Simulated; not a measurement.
## NMR crystallography of SrH2I2O7: given against relaxed positions

Start: a COD entry.

Space group C2/c (No. 15); a = 13.1012, b = 7.7480, c = 8.9003 Å, β = 132.56°.

```
site  Wyckoff  site symmetry       x       y       z
  Sr       4e              2  0.5000  0.6583  0.7500
   H       8f              1  0.4750  0.2673  0.6404
   I       8f              1  0.3098  0.0309  0.7954
 O11       8f              1  0.3144  0.0863  0.9968
 O15       8f              1  0.4167  0.8374  0.9047
 O19       8f              1  0.1418  0.9340  0.6203
 O23       4e              2  0.5000  0.3332  0.7500
```

One atom of each set is listed; the run and its k-mesh use a cell of 24 atoms with edges of 7.61, 7.61, 8.90 Å.

The numbers come from a DFT calculation (PBE, plane waves and PAW, scalar-relativistic, 420 eV cutoff, Γ-centred 4×4×4 k-points, Fermi–Dirac smearing 0.02 eV).

The largest force at the start is 2.4 eV/Å. Relaxing the ions at fixed cell moves them by 0.085 Å at most (atom 4, H) and 0.050 Å rms. End positions:

Sr (0.5000, 0.6531, 0.7500)
H (0.4714, 0.2572, 0.6363)
I (0.3130, 0.0337, 0.7994)
O11 (0.3151, 0.0875, 0.0021)
O15 (0.4215, 0.8355, 0.9123)
O19 (0.1432, 0.9337, 0.6222)
O23 (0.5000, 0.3297, 0.7500)

```tsv
site	moved (Å)	first shell before	first shell after	V_zz before (10²¹ V/m²)	η before
Sr	0.040	7 O at 2.52–2.74 Å; also 2 O at 3.14 Å	7 O at 2.51–2.75 Å; also 2 O at 3.13 Å	7.38	0.05
H	0.085	1 O at 0.94 Å	1 O at 0.98 Å	4.84	0.10
I	0.039	3 O at 1.79–1.82 Å	3 O at 1.81–1.86 Å	-52.3	0.10
O11	0.043	1 I at 1.80 Å	1 I at 1.83 Å	13.72	0.09
O15	0.055	1 I at 1.82 Å; also 1 H at 1.86 Å	1 I at 1.86 Å; also 1 H at 1.78 Å	12.96	0.07
O19	0.015	1 I at 1.79 Å	1 I at 1.81 Å	13.36	0.12
O23	0.027	2 H at 0.94 Å, angle 114°	2 H at 0.98 Å, angle 110°	-13.45	0.98
```

Task: What are V_zz and η after the relaxation?

Result: 

```csv
site,V_zz after,η after,change of V_zz
Sr,7.56,0.01,+0.18
H,3.48,0.12,-1.36
I,-51.0,0.12,+1.38
O11,14.61,0.08,+0.89
O15,13.58,0.07,+0.62
O19,13.98,0.13,+0.62
O23,-13.72,0.83,-0.27
```

The largest change of V_zz is on I, from -52.3 to -51.0. In per cent, |V_zz| changes by +2 on Sr, -28 on H, -3 on I, +2 to +6 on O (all sites that start above 0.5). Where |V_zz| stays above 0.1, η moves most on O23, from 0.98 to 0.83. The bond to hydrogen gets longer (H–O from 0.94 to 0.98 Å), and the gradient at hydrogen falls steeply with it.

Without spin–orbit coupling the gradients at and beside I can be off by some per cent, at some sites by more. The lattice is static: at room temperature water may turn and average the couplings of its hydrogen.

Cost: of two timed runs behind this (inputs of 24 atoms), the shorter needed 1.7 min of wall time and the longer 6.3 min, on one thread of Arm Neoverse V1. Launch command: `dft run input.yaml --threads 1 --pin off --max-ram 3072MiB --backend cpu --events-out ev --progress --plain --runs-dir out`. The hosts were shared, so the times are rough. The program was a development build.
